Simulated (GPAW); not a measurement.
Crystal: Ge.

```xyz
2
Lattice="-2.4959 2.6509 1.4369 2.4959 -2.6509 1.4369 2.4959 2.6509 -1.4369" Properties=species:S:1:pos:R:3 pbc="T T T"
Ge    0.0000    1.3254    0.1841
Ge    2.4959    1.3254    1.2529
```

This isn't the form of Ge at room conditions, which is diamond.

- Program: GPAW 26.7.0
- Task: relaxation of cell and atoms
- Functional: revPBE
- Potentials or basis: the program's PAW data sets (release 1.2.1) made for this functional
- Cutoff: 600 eV
- Basis: pw
- k mesh: 8 × 8 × 8
- Occupations: fermi-dirac, width 0.05 eV
- Spin: no spin polarisation

At the start: pressure 2.1 GPa; volume 19.01 Å³/atom.

Task: Where does the relaxation end?

Result: Over 7 steps the energy falls by 4.6 meV/atom and the volume is 19.61 Å³/atom (+3.1 %); space group Imma (No. 74, to 0.05 Å).

Step by step:
```tsv
step	energy change (eV)	largest force (eV/Å)	pressure (GPa)	volume (Å³)
1	0.0000	0.0168	2.06	38.03
2	-0.0026	0.0158	1.67	38.23
3	-0.0087	0.0123	-0.06	39.19
4	-0.0088	0.0124	-0.13	39.24
5	-0.0091	0.0142	-0.27	39.33
6	-0.0092	0.0167	-0.22	39.30
7	-0.0093	0.0186	-0.06	39.21
```

Final structure:
```
Ge
1.0
    -2.50251    2.65973    1.47279
     2.50251   -2.65973    1.47279
     2.50251    2.65973   -1.47279
Ge
2
Direct
  0.31607 0.06607 0.25000
  0.68393 0.93393 0.75000
```

Caveat: the real-space grid changes only in steps as the cell moves.

The revPBE cell relaxation behind this (2 atoms in its input) needed 3.7 min (wall time) on one thread of Arm Neoverse V2. The host was shared, so the time is rough.
